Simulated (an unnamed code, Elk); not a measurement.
**Core-level binding energy of Pt in Te₂Pt**

```yaml
crystal:
  lattice:
    - [4.01000, 0.00000, 0.00000]
    - [-2.00500, 3.47276, 0.00000]
    - [0.00000, 0.00000, 5.20100]
  atoms:
    - { symbol: Te, position: [0.33333, 0.66667, 0.25000] }
    - { symbol: Te, position: [0.66667, 0.33333, 0.75000] }
    - { symbol: Pt, position: [0.00000, 0.00000, 0.00000] }
```

The cell is entry 9009116 of the Crystallography Open Database, unrelaxed; the entry departs somewhat from later or room-temperature determinations.

Level of theory: DFT with LDA, scalar-relativistic, in Elk 11.2.3 (with local patches); a Γ-centred 7×7×5 k mesh, Fermi–Dirac smearing of 0.082 eV, R·Kmax = 7, lmax = 8, sphere radii Te 2.29, Pt 2.47 bohr, no spin polarisation. all-electron APW+lo with Dirac cores.

Spin–orbit coupling is left out of the bands (the Dirac cores keep it), which matters for the heavy atoms. Elk's basis wasn't converged run by run.

Part or all of an electron is taken from a core state of atom 3 (Pt) and put into the lowest empty bands, so the cell stays neutral. The hole repeats at 4.0 Å and is shared by both spins, which makes its energy higher than that of a spin-polarised hole, most of all for deep s shells.

```
         hole  ground-state level below the Fermi level (eV)  ΔE per electron (eV)  level below the new Fermi level (eV)  valence charge drawn into the sphere (e)
0.25 in 4f7/2                                          66.52                 67.92                                 69.39                                         ?
0.50 in 4f7/2                                          66.52                 69.38                                 72.36                                     0.506
1.00 in 4f7/2                                          66.52                     ?                                 78.60                                     0.980
1.00 in 4f5/2                                          69.98                 75.98                                 82.29                                     0.981
```

(1) Give the missing entry: row "0.25 in 4f7/2", column "valence charge drawn into the sphere (e)".

(2) Give the missing entry: row "1.00 in 4f7/2", column "ΔE per electron (eV)".

(3) Which two entries should agree by Slater's transition-state argument, and do they?

(4) What spin–orbit splitting do the two whole holes give?

(5) What does the unnamed code give on PAW files with a hole dataset, in the same cell and mesh (cutoff 420 eV, files made under PBE, valence without spin)?

(6) Replace the atom by Au (the equivalent core). How alike is the screening?

## Answers

(1) 0.257.

(2) 72.40.

(3) The level at half a hole and the energy of the whole hole: 72.36 against 72.40 eV, a difference of -0.04 eV. The whole hole costs 5.9 eV more than the depth of the ground-state level.

(4) 3.58 eV, against 3.46 eV between the ground-state levels.

(5) 4f 73.34 eV. For p, d and f shells these are weighted means of the spin–orbit lines, which lie above the line of higher j. 

(6) The sphere gains 1.022 e over the ground state, against 0.980 e of valence charge with the whole hole.

Wall times with 3 atoms in the input: unnamed code, 4.5 s, on one thread of Intel Xeon 6975P-C (Granite Rapids). The hosts were shared, and the unnamed code was a development build.
